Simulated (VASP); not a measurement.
Write the native input for VASP 6.6.1 that does the following.

| Quantity | Value |
| --- | --- |
| Task | relaxation of cell and atoms |
| Functional | LDA |
| Potentials or basis | VASP PAW LDA potentials, release 64 (Li_sv, Ta_pv, O) |
| Cutoff | 600 eV |
| k mesh | 6 × 6 × 6 |
| Occupations | gaussian, width 0.03 eV |
| Spin | no spin polarisation |
| Further INCAR settings | ALGO = Normal; EDIFF = 1e-07; IBRION = 2; EDIFFG = -0.005; NSW = 90; ISIF = 3 |

The structure of LiTaO3 lies in POSCAR:

```
LiTaO3                                  
1.0
    2.5378147207      1.4652080122      4.5557908087
   -2.5378147207      1.4652080122      4.5557908087
   -0.0000000000     -2.9304160243      4.5557908087
  Li              Ta              O             
     2     2     6
Direct
     0.2834092139139390    0.2834092139139390    0.2834092139139390
     0.7834092139139391    0.7834092139139391    0.7834092139139391
     0.9991232182314045    0.9991232182314045    0.9991232182314045
     0.4991232182314045    0.4991232182314045    0.4991232182314045
     0.1124445301465358    0.3719408551871965    0.7241821825209273
     0.7241821825209274    0.1124445301465358    0.3719408551871964
     0.3719408551871966    0.7241821825209273    0.1124445301465358
     0.2241821825209272    0.8719408551871963    0.6124445301465358
     0.8719408551871963    0.6124445301465357    0.2241821825209273
     0.6124445301465357    0.2241821825209273    0.8719408551871963
```

One way to write it, as run:

INCAR

```
SYSTEM = LiTaO3
PREC = Accurate
ENCUT = 600
EDIFF = 1E-7
ISMEAR = 0
SIGMA = 0.03
LREAL = .FALSE.
LASPH = .TRUE.
NELM = 80
ALGO = Normal
ISIF = 3
LWAVE = .FALSE.
LCHARG = .FALSE.
IBRION = 2
NSW = 90
EDIFFG = -0.005
KPAR = 4
```

KPOINTS

```
regular mesh
0
G
  6 6 6
  0 0 0
```

Potentials or basis: VASP PAW LDA potentials, release 64 (Li_sv, Ta_pv, O).

The run is started by

```sh
$ cat potpaw_LDA.64/Li_sv/POTCAR potpaw_LDA.64/Ta_pv/POTCAR potpaw_LDA.64/O/POTCAR > POTCAR
$ mpirun -np 4 vasp_std > vasp.out
```

It gave:

```json
{"Relaxed volume": "10.17 Å³/atom", "Relaxed cell": "a = 5.419 Å, b = 5.419 Å, c = 5.419 Å, α = 55.86°, β = 55.86°, γ = 55.86°", "Space group after relaxing (to 0.05 Å)": "R3c (No. 161)", "Energy gained by relaxing": "0.0 meV/atom", "Ionic steps": "6", "Pressure after relaxing": "0.0 GPa", "Band gap on the k mesh": "3.74 eV, indirect (least direct gap 3.77 eV)"}
```

Caveat: the cutoff is under 1.25 times the usual one of these potentials, so pressure, stress and relaxed cells hold a basis-set (Pulay) error; spin-orbit coupling is left out, which moves the levels of the heavy elements.

Wall time 3.7 min on 4 MPI ranks on AMD EPYC 7R13 Processor (Zen 3), with other jobs on the host, peak memory 0.33 GiB a rank.
